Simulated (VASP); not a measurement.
**YbSi2 in VASP: convergence with SIGMA**

Input of the first run (SIGMA 0.3 eV); the others differ in this setting and in those tied to it:

File INCAR:

```
PREC = Accurate
ENCUT = 520
EDIFF = 1E-6
ISMEAR = -1
SIGMA = 0.3
LREAL = False
LASPH = True
NELM = 150
ALGO = Normal
ISIF = 2
LWAVE = False
LCHARG = False
ISPIN = 2
MAGMOM = 1 0 0
LORBIT = 11
LMAXMIX = 6
GGA = PE
NBANDS = 27
```

Contents of KPOINTS:

```
regular mesh
0
Gamma
  8 8 7
```

POSCAR

```
YbSi2
1.0
    3.7710000000      0.0000000000      0.0000000000
   -1.8855000000      3.2657817977      0.0000000000
    0.0000000000      0.0000000000      4.0980000000
Yb Si
1 2
Direct
    0.0000000000      0.0000000000      0.0000000000
    0.6666666667      0.3333333333      0.5000000000
    0.3333333333      0.6666666667      0.5000000000
```

Potentials or basis: VASP PAW PBE potentials, release 64 (Yb, Si).

The run is started by

```sh
$ cat potpaw_PBE.64/Yb/POTCAR potpaw_PBE.64/Si/POTCAR > POTCAR
$ mpirun -np 1 vasp_std > vasp.out
```

Hardware: 1 thread of Intel(R) Xeon(R) 6975P-C (Granite Rapids), with other jobs on the host.

Problem. The values tried are 0.3 eV, 0.2 eV, 0.15 eV, 0.1 eV, 0.05 eV, 0.02 eV, 0.01 eV, loosest first. From which on does the energy stay within 1 meV/atom of the tightest run that finished?

Solution. From 0.05 eV on.

```
  SIGMA  energy less the tightest run, at zero smearing (meV/atom)  pressure (GPa)  SCF cycles  CPU time (s)  peak memory (GiB)
 0.3 eV                                                      14.45           16.69          58           200               0.24
 0.2 eV                                                       9.88           15.41          37           150               0.24
0.15 eV                                                       5.31           15.37          38           170               0.24
 0.1 eV                                                       1.00           15.38          36           150               0.24
0.05 eV                                                      -0.13           15.86          36           140               0.24
0.02 eV                                                      -0.03           16.31          32           120               0.24
0.01 eV                                                       0.00           14.79          32           120               0.24
```

Not settled before the last step: the pressure (to 0.1 GPa). Narrower smearing needs a denser k mesh, so at a fixed mesh the narrowest width isn't the most accurate. The tightest run that finished is the yardstick and may itself not be fully converged.

 The state reached can hang on the start; a lower one may exist.
